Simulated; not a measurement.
## Forms of Mo₃Os: one energy to predict

These are results of DFT PBE, scalar-relativistic, plane waves, PAW, not measurements. All cells share a 420 eV cutoff and Γ-centred k meshes spaced at most about 0.3 Å⁻¹ (about 0.25 or finer for metals, 2π included). No spin polarisation.

These are static total energies at zero pressure. Rows are sorted by volume; energies count from the lowest form computed. Coordination counts all near atoms (those within 1.25 times the shortest distance at each site; a plus sign parts nearer from farther groups; a slash parts the counts of unlike sites). The table shows 5 of 6 forms computed.

```tsv
row	form	source	atoms	coordination	V (Å³/atom)	gap on mesh (eV)	ΔE (meV/atom)
1	BiF3 (D0_3) type, Fm-3m	invented	4	Mo 8+6, Os 8+6	15.5	0	141
2	TiAl3 (D0_22) type, I4/mmm	invented	4	Mo 12, Os 12	15.5	0	?
3	A15 type, Pm-3n	COD	8	Mo 2+12, Os 12	15.5	0	0
4	P4/mmm	invented	4	Mo 12, Os 12	15.7	0	165
5	Na3As type, P6_3/mmc	invented	8	Mo 3+6/1+10, Os 5+6	16.5	0	376
```

The cell of row 2:

```
Mo Os
1.0
    -1.97388    1.97388    3.98423
     1.97388   -1.97388    3.98423
     1.97388    1.97388   -3.98423
Mo Os
3 1
Direct
  0.50000 0.50000 0.00000
  0.25000 0.75000 0.50000
  0.75000 0.25000 0.50000
  0.00000 0.00000 0.00000
```

**Question.** How far above the lowest form does the open row lie?

**Answer.** 222 meV/atom, which puts it above row 4 and below row 5. Counting all near atoms, row 2 has Mo 12, Os 12 and the lowest form (row 3) has Mo 2+12, Os 12.

The lowest form is a structure that the Crystallography Open Database (COD) lists.

Spin–orbit coupling, which can matter for Os, is left out. Cells relaxed within their symmetry can be saddle points. Some types were kept out of the candidates beforehand, so the set may lack a known form.
